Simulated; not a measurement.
Crystal: CSO.

```
S O C
1.0
     3.29399    1.90179    2.02352
    -3.29399    1.90179    2.02352
     0.00000   -3.80357    2.02352
S O C
1 1 1
Direct
  0.54100 0.54100 0.54100
  0.99149 0.99149 0.99149
  0.79770 0.79770 0.79770
```

The cell comes from a database or a generator and needn't be the stable form of this composition.

Base run:

```yaml
Program: an electronic-structure code
Functional: LDA
Potentials_or_basis: built-in PAW
Cutoff: 420 eV
Density_cutoff: 1680 eV
k_mesh: 4 × 4 × 4
Occupations: fermi-dirac, width 0.05 eV
Spin: no spin polarisation
```

Its results: band gap on the k mesh 4.86 eV, indirect (least direct gap 4.99 eV); pressure -2.3 GPa; largest force 1.436 eV/Å.

**Question.** The run is repeated on the same cell with these changes: k mesh from 4 × 4 × 4 to 7 × 7 × 7. What comes out?

**Answer.** Band gap on the k mesh 4.78 eV, indirect (least direct gap 4.92 eV); pressure -2.3 GPa; largest force 1.436 eV/Å.

Caveats: the PAW data sets come from PBE, with cores solved anew for the run's functional, which leaves a small shift of forces and pressure; forces of over 1 eV/Å show positions far from the minimum, so gaps and moduli don't describe the material at rest; the density of states is complete only up to the lowest level of the last band computed (some runs).

Not every run made on this cell is shown here.

Of two timed runs behind this (inputs of 3 atoms), the shorter took 2.3 s of wall time and the longer 6.7 s, on 2 threads of Arm Neoverse V1 or Arm Neoverse V2. Of these: LDA band structure, 6.7 s. Launch command: `dft run input.yaml --threads 2 --pin off --max-ram 5632MiB --backend cpu --events-out ev --progress --plain --runs-dir out`. The hosts were shared, and the program was a development build.
